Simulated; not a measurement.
# Clamped-ion strain scan in LiAlO₂

The calculation used DFT LDA, scalar-relativistic, plane waves, PAW. Cutoff 420 eV, Γ-centred 9×9×9 k-points, Gaussian smearing of 0.05 eV. No spin polarisation. Energies are free energies at this smearing, counted from the undisturbed cell; pressure is positive in compression.

Zero of the scan (as given, not relaxed at this level; it stands at -4.2 GPa, and it needn't be the usual structure):

```
Li Al O
1.0
     1.39662    0.80634    4.70567
    -1.39662    0.80634    4.70567
     0.00000   -1.61267    4.70567
Li Al O
1 1 2
Direct
  0.00000 0.00000 0.00000
  0.50000 0.50000 0.50000
  0.23861 0.23861 0.23861
  0.76139 0.76139 0.76139
```

The cell is strained by ε times the Voigt pattern (0, 0, 0, 0, 0, 1) (xx, yy, zz, yz, xz, xy; engineering shear) with fractional coordinates fixed.

| ε | ΔE (meV/atom) | stress summed along the pattern (GPa, tension positive) | pressure (GPa) | gap on the mesh (eV) |
| --- | --- | --- | --- | --- |
| -0.0200 | 1.6 | -3.30 | -4.1 | 6.52 |
| -0.0100 | 0.4 | -1.65 | -4.2 | 6.54 |
| 0.0000 | 0.0 | 0.00 | -4.2 | 6.56 |
| 0.0050 | 0.1 | 0.83 | -4.2 | 6.55 |
| 0.0125 | 0.6 | 2.06 | -4.1 | 6.54 |
| 0.0150 | 0.9 | 2.48 | -4.1 | 6.53 |
| 0.0175 | 1.2 | 2.89 | -4.1 | 6.53 |

By symmetry 0.0200 repeats -0.0200, -0.0150 repeats 0.0150, 0.0100 repeats -0.0100, -0.0050 repeats 0.0050 in energy, with the opposite slope along the path.

Time and hardware: 7 of the runs behind this (LDA single point; inputs of 4 atoms) needed 2.2 to 8.6 s of wall time each (median 8.3 s), on one thread (processor not recorded). The program was a development build.
